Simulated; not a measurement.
The system is CdCu2GeSe4.

```xyz
8
Lattice="-2.8741 2.8741 5.5267 2.8741 -2.8741 5.5267 2.8741 2.8741 -5.5267" Properties=species:S:1:pos:R:3 pbc="T T T"
Cd    0.0000    0.0000    0.0000
Se    1.3192   -1.3192    4.0488
Se    1.3192    1.3192    7.0045
Se   -1.3192    1.3192    4.0488
Se    1.5549    1.5549    1.4778
Ge    0.0000    0.0000    5.5267
Cu    0.0000    2.8741    2.7633
Cu    2.8741    0.0000    2.7633
```

Base run:

| Property | Result |
| --- | --- |
| Program | unnamed code |
| Functional | PBEsol |
| Potentials or basis | all-electron LAPW, scalar-relativistic |
| Cutoff | 306 eV (chosen from the basis error) |
| Basis error allowed | 0.002 eV/atom |
| k mesh | 7 × 7 × 7 |
| Occupations | fermi-dirac, width 0.05 eV |
| Spin | no spin polarisation |

Its results: pressure -0.3 GPa; largest force 0.470 eV/Å.

Problem. The run is repeated on the same cell with these changes: functional from PBEsol to LDA. What comes out?

Solution. Pressure -2.5 GPa; largest force 0.506 eV/Å.

LDA binds more tightly than PBEsol, so the same cell stands under less pressure.

Caveats: the run has no spin polarisation.

Wall times with 8 atoms in the input: LDA band structure, 2.7 min; PBEsol band structure, 2.9 min. They ran on 4 threads of Intel Xeon Platinum 8259CL (Skylake/Cascade Lake). The times give a sense of scale, and aren't a controlled comparison. The hosts were shared with other jobs. The program was a development build.
